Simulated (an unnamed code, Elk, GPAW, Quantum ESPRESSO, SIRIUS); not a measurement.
**Equation of state of W under PBEsol**

```
CELL_PARAMETERS angstrom
0.00000 2.03000 2.03000
2.03000 0.00000 2.03000
2.03000 2.03000 0.00000
ATOMIC_POSITIONS crystal
W 0.00000 0.00000 0.00000
```

This isn't the form of W at room conditions, which is bcc.

The cell was scaled at fixed shape and fractions and run with Quantum ESPRESSO, GBRV 1.5 PBEsol, cutoff 762 eV; PBEsol, k mesh 11 × 11 × 11 on the cell of 1 atom, fermi-dirac occupations of 0.05 eV, no spin polarisation, no spin-orbit coupling. Energies are those that the program minimises, any entropy of the smearing included. For a metal such a mesh isn't converged to the digits shown.

```csv
V (Å³/atom),energy over the lowest row (meV/atom)
15.7270,4.96
16.0616,0.00
16.3962,8.56
16.7309,29.21
17.0655,60.66
17.4001,?
17.7347,151.33
```

Task: Fit the third-order Birch-Murnaghan form, give V0, B0 and B′, and predict the energy left open.

Result: With y = (V0/V)^(2/3), E = E0 + (9 V0 B0/16) [(y - 1)³ B′ + (y - 1)² (6 - 4y)]. Least squares through the rows shown give V0 = 16.0111 Å³/atom, E0 = -0.16 meV, B0 = 315.3 GPa (1 eV/Å³ = 160.218 GPa) and B′ = 4.47, with a largest miss of 0.02 meV. At V = 17.4001 the form with these constants gives 101.72 meV; the run gave 101.72 meV an atom. Other set-ups at this level, from all their volumes (Å³/atom, GPa): Elk, all-electron APW+lo, large basis: V0 16.001, B0 312; GPAW, PAW data sets generated for this functional: V0 15.980, B0 314.4; the unnamed code, all-electron LAPW, scalar-relativistic: V0 16.001, B0 312.3; SIRIUS, all-electron FP-LAPW, apw+lo standard: V0 15.998, B0 309.3.

Wall time of the runs: PBEsol equation of state in the unnamed code, 50 s on one thread. They ran on various AMD EPYC and Arm Neoverse processors. The hosts were shared, and the unnamed code was a development build. Quantum ESPRESSO was version 7.5.
